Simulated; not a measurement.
# Band structure of LuTe

```
CELL_PARAMETERS angstrom
0.00000 2.98050 2.98050
2.98050 0.00000 2.98050
2.98050 2.98050 0.00000
ATOMIC_POSITIONS crystal
Lu 0.00000 0.00000 0.00000
Te 0.50000 0.50000 0.50000
```

Atom numbers follow the list: Lu1, Te2.

The cell is COD entry 1538178, as deposited and not checked against the literature; nothing was relaxed.

No spin–orbit coupling, which matters for the heavy atoms here.

Computed with an electronic-structure code, DFT, PBEsol, all-electron LAPW, scalar-relativistic.

The runs use a Γ-centred 12×12×12 k mesh, Fermi–Dirac smearing of 0.03 eV, basis error target 1 meV/atom, no spin polarisation.

Points in fractions of the reciprocal vectors of this cell: Γ (0, 0, 0), X (0.5, 0, 0.5), U (0.625, 0.25, 0.625), K (0.375, 0.375, 0.75), L (0.5, 0.5, 0.5), W (0.5, 0.25, 0.75). The path joins them by straight lines in the order Γ–X–U–K–Γ–L–W–X; legs that retrace an earlier one aren't tabulated. Energies are in eV from the Fermi level.

Task: Is there a gap?

Result: none: with an odd electron count and no spin polarisation the bands can't all be full, a metal in this set-up (spin order or a larger cell could open a gap).

Task: List the levels between -5 and 1 eV at the symmetry points.

Result: 
Γ: -2.17 (×3), -0.27 (×3), 0.46 (×2)
X: -3.56 (×2), -2.12, 0.12
U: -4.02, -0.70
K: -4.02, -0.70
L: -4.37 (×2)
W: 0.87, 0.92 (×2)

Run time: the run behind this (2 atoms in its input) took 36 s on one thread of Arm Neoverse V2, with a peak memory of 0.47 GiB. Command: `dft run input.yaml --threads 1 --pin off --max-ram 3072MiB --backend cpu --events-out ev --progress --plain --runs-dir out`. The host was shared with other jobs. The program was a development build.
